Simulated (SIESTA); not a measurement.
**AgPd under changes of volume**

One of the cells (16.002 Å³/atom); the others are scaled copies at fixed shape and fractional positions:

```
Ag Pd
1.0
     1.41194    0.81519    4.63436
    -1.41194    0.81519    4.63436
     0.00000   -1.63037    4.63436
Ag Pd
1 1
Direct
  0.00000 0.00000 0.00000
  0.50000 0.50000 0.50000
```

The cell comes from a database or a generator and needn't be the stable form of this composition.

* Program: SIESTA 5.4.2
* Functional: PBEsol
* Potentials or basis: PseudoDojo 0.4 standard (PBEsol files)
* Basis: DZP (energy shift 0.003 Ry; two zetas on semicore shells)
* Grid cutoff: 800 Ry
* Energy shift: 0.003 Ry
* k mesh: 11 × 11 × 11
* Occupations: fermi-dirac, width 0.05 eV
* Spin: no spin polarisation

```csv
volume (Å³/atom),energy over the lowest point (meV/atom),pressure (GPa)
15.042,10.03,6.2
15.362,1.51,2.5
15.682,0.00,-0.9
16.002,?,?
16.322,15.04,-6.3
16.642,29.75,-8.4
16.963,48.81,-10.5
```

Q: What does the run at 16.002 Å³/atom give?

A: Energy over the lowest point 4.83 meV/atom; pressure -3.8 GPa.

Worked out: A Birch-Murnaghan fit of order 3 (a polynomial in V^(-2/3)) to the other rows has its minimum at 15.59 Å³/atom with B0 = V·E''(V) = 157 GPa and B' = 5.7 at fixed shape and positions, which overstates the stiffness. It gives 4.81 meV/atom at 16.002 Å³/atom, against the run's 4.83, and -dE/dV = -3.8 GPa, against -3.8.

Energies are extrapolated to zero smearing.

Caveats: short orbitals over semicore shells can move pressures by several GPa; the basis of atomic orbitals isn't converged, which shifts pressures, moduli and gaps.

Timing: 7 timed runs behind this (PBEsol single point; inputs of 2 atoms) needed 2.8 to 3.7 min of wall time each (median 3.2 min), on one thread of Intel Xeon Platinum 8488C (Sapphire Rapids). Launch command of the longest: `siesta AgPd.fdf > AgPd.out 2>&1`. The hosts were shared with other jobs.
